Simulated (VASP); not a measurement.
ThTe:

```
CELL_PARAMETERS angstrom
3.79582 0.00000 0.00000
0.00000 3.79582 0.00000
0.00000 0.00000 3.79582
ATOMIC_POSITIONS crystal
Th 0.00000 0.00000 0.00000
Te 0.50000 0.50000 0.50000
```

* Program: VASP 6.6.1
* Task: relaxation of cell and atoms
* Functional: PBE
* Potentials or basis: VASP PAW PBE potentials, release 64 (Th, Te)
* Cutoff: 600 eV
* k mesh: 9 × 9 × 9
* Occupations: fermi-dirac, width 0.1 eV
* Spin: no spin polarisation

At the start: pressure 4.3 GPa; volume 27.35 Å³/atom.

How do energy, volume and symmetry change on relaxing?

Over 3 steps the energy falls by 16.6 meV/atom and the volume is 28.65 Å³/atom (+4.8 %); space group Pm-3m (No. 221, to 0.05 Å).

The path:
```csv
step,energy change (eV),largest force (eV/Å),pressure (GPa),volume (Å³)
1,0.0000,0.0000,4.34,54.69
2,0.0173,0.0000,-4.38,60.76
3,-0.0331,0.0000,-0.05,57.30
```

Final structure:
```cif
data_structure
_symmetry_space_group_name_H-M 'P 1'
_symmetry_Int_Tables_number 1
_cell_length_a 3.8551
_cell_length_b 3.8551
_cell_length_c 3.8551
_cell_angle_alpha 90.000
_cell_angle_beta 90.000
_cell_angle_gamma 90.000
_cell_volume 57.30
loop_
_atom_site_label
_atom_site_type_symbol
_atom_site_fract_x
_atom_site_fract_y
_atom_site_fract_z
_atom_site_occupancy
Th1 Th 0.00000 0.00000 0.00000 1
Te1 Te 0.50000 0.50000 0.50000 1
```

The PBE cell relaxation behind this (2 atoms in its input) needed 92 s of wall time on one MPI rank of AMD EPYC 9R45 (Zen 5). Launch command: `mpirun -np 1 vasp_std > vasp.out`. The host was shared, so the time is rough.
